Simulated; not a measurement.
Molecular dynamics on a 2×2×2 supercell (16 atoms) of YAs (Fm-3m), relaxed with r2SCAN. Forces come from PBE: Langevin thermostat and barostat (NPT), 200 K, steps of 2 fs. Computed, non-magnetic; the trajectory is short and the cell small, so nothing here is a converged average.

```yaml
crystal:
  lattice:
    - [0.0, 5.8255973159, 5.8255973159]
    - [5.8255973159, 0.0, 5.8255973159]
    - [5.8255973159, 5.8255973159, 0.0]
  atoms:
    - { symbol: "Y", position: [0.25, 0.25, 0.25] }
    - { symbol: As, position: [0.0, 0.0, 0.0] }
    - { symbol: "Y", position: [0.25, 0.25, 0.75] }
    - { symbol: As, position: [0.0, 0.0, 0.5] }
    - { symbol: "Y", position: [0.25, 0.75, 0.25] }
    - { symbol: As, position: [0.0, 0.5, 0.0] }
    - { symbol: "Y", position: [0.25, 0.75, 0.75] }
    - { symbol: As, position: [0.0, 0.5, 0.5] }
    - { symbol: "Y", position: [0.75, 0.25, 0.25] }
    - { symbol: As, position: [0.5, 0.0, 0.0] }
    - { symbol: "Y", position: [0.75, 0.25, 0.75] }
    - { symbol: As, position: [0.5, 0.0, 0.5] }
    - { symbol: "Y", position: [0.75, 0.75, 0.25] }
    - { symbol: As, position: [0.5, 0.5, 0.0] }
    - { symbol: "Y", position: [0.75, 0.75, 0.75] }
    - { symbol: As, position: [0.5, 0.5, 0.5] }
kpoints:
  mp_grid: { grid: [2, 2, 2] }
hamiltonian:
  xc: pbe
scf:
  occupations: { method: fermi_dirac, width: 0.02 }
md:
  ensemble: npt_langevin
  temperature: 200
  timestep: 2.0
  n_steps: 40
  initial_velocities: maxwell_boltzmann
  seed: 8761
```

Run as `dft run input.yaml --threads 4 --pin off --max-ram 3686MiB --backend cpu --events-out ev --progress --plain --runs-dir out`. It took 4.3 min on 4 threads of Arm Neoverse V1, with other jobs on the host; peak host memory 1.7 GiB.

```tsv
step	t (fs)	T (K)	free energy F from step 0 (meV/atom)	kinetic energy (meV/atom)	pressure (GPa)	volume (Å³/atom)	largest force (eV/Å)
0	0	188	0.0	24.2	0.17	24.71	0.00
1	2	172	0.1	22.3	0.16	24.71	0.05
2	4	170	0.2	22.0	0.15	24.72	0.09
3	6	182	0.6	23.6	0.12	24.73	0.15
4	8	172	1.0	22.2	0.07	24.75	0.20
5	10	190	1.5	24.6	0.06	24.76	0.25
6	12	188	2.2	24.3	0.04	24.76	0.30
7	14	177	3.0	22.8	0.05	24.76	0.35
8	16	160	3.8	20.6	0.07	24.76	0.40
9	18	166	4.6	21.5	0.11	24.75	0.44
10	20	150	5.6	19.4	0.16	24.74	0.47
11	22	139	6.5	17.9	0.20	24.73	0.50
12	24	140	7.5	18.1	0.22	24.73	0.52
13	26	134	8.5	17.4	0.24	24.73	0.55
14	28	119	9.4	15.4	0.26	24.72	0.60
15	30	119	10.4	15.4	0.28	24.72	0.66
16	32	112	11.4	14.4	0.27	24.73	0.70
17	34	109	12.3	14.1	0.25	24.74	0.75
18	36	100	13.1	12.9	0.23	24.75	0.79
19	38	105	13.9	13.5	0.20	24.76	0.83
20	40	105	14.7	13.6	0.16	24.78	0.86
21	42	102	15.4	13.2	0.11	24.80	0.90
22	44	112	16.2	14.4	0.08	24.81	0.93
23	46	116	16.9	15.0	0.04	24.83	0.96
24	48	112	17.7	14.5	-0.02	24.85	0.98
25	50	102	18.4	13.1	-0.08	24.88	1.01
26	52	117	19.1	15.1	-0.14	24.90	1.03
27	54	97	19.8	12.5	-0.21	24.93	1.05
28	56	99	20.3	12.8	-0.25	24.94	1.06
29	58	111	20.8	14.4	-0.30	24.96	1.07
30	60	136	21.4	17.5	-0.38	24.99	1.07
31	62	130	22.0	16.7	-0.46	25.02	1.08
32	64	121	22.6	15.6	-0.52	25.04	1.08
33	66	109	23.0	14.1	-0.60	25.07	1.08
34	68	112	23.5	14.5	-0.68	25.10	1.08
35	70	109	23.9	14.0	-0.76	25.12	1.07
36	72	108	24.1	14.0	-0.80	25.14	1.05
37	74	107	24.2	13.9	-0.84	25.15	1.03
38	76	100	24.1	13.0	-0.86	25.16	1.00
39	78	99	24.0	12.8	-0.85	25.15	0.97
40	80	97	23.9	12.5	-0.83	25.14	0.93
```

The temperature goes from 188 K to 97 K in 80 fs. The thermostat hasn't had time to restore it. The atoms start on their lattice sites with kinetic energy alone, so much of it first passes into potential energy.

Positions (Å) and forces (eV/Å) at step 40:
```
cell (Å): 0.000 5.859 5.859; 5.859 0.000 5.859; 5.859 5.859 0.000
Y    2.901   3.004   2.884     0.332  -0.330   0.322
As  -0.011  -0.018  -0.077     0.080  -0.105   0.296
Y    5.881   5.897   2.873    -0.269  -0.285   0.322
As   2.952   2.841   0.060     0.148   0.252  -0.429
Y    5.931   2.904   5.761    -0.273  -0.018   0.150
As   2.873   0.011   3.000     0.328   0.006  -0.339
Y    8.855   5.919   5.863    -0.496  -0.367   0.062
As   5.886   2.990   2.848    -0.019  -0.308   0.171
Y    2.872   5.715   5.925     0.413   0.611  -0.264
As   0.032   2.910   2.867    -0.159   0.128   0.203
Y    5.862   8.780   5.821     0.068  -0.299   0.088
As   2.884   5.905   2.916     0.266  -0.128   0.164
Y    5.849   5.831   8.736    -0.047   0.243   0.081
As   2.996   2.909   5.833    -0.260  -0.124   0.132
Y    8.846   8.786   8.889    -0.287  -0.013  -0.415
As   5.822   5.725   5.911     0.175   0.736  -0.542
```
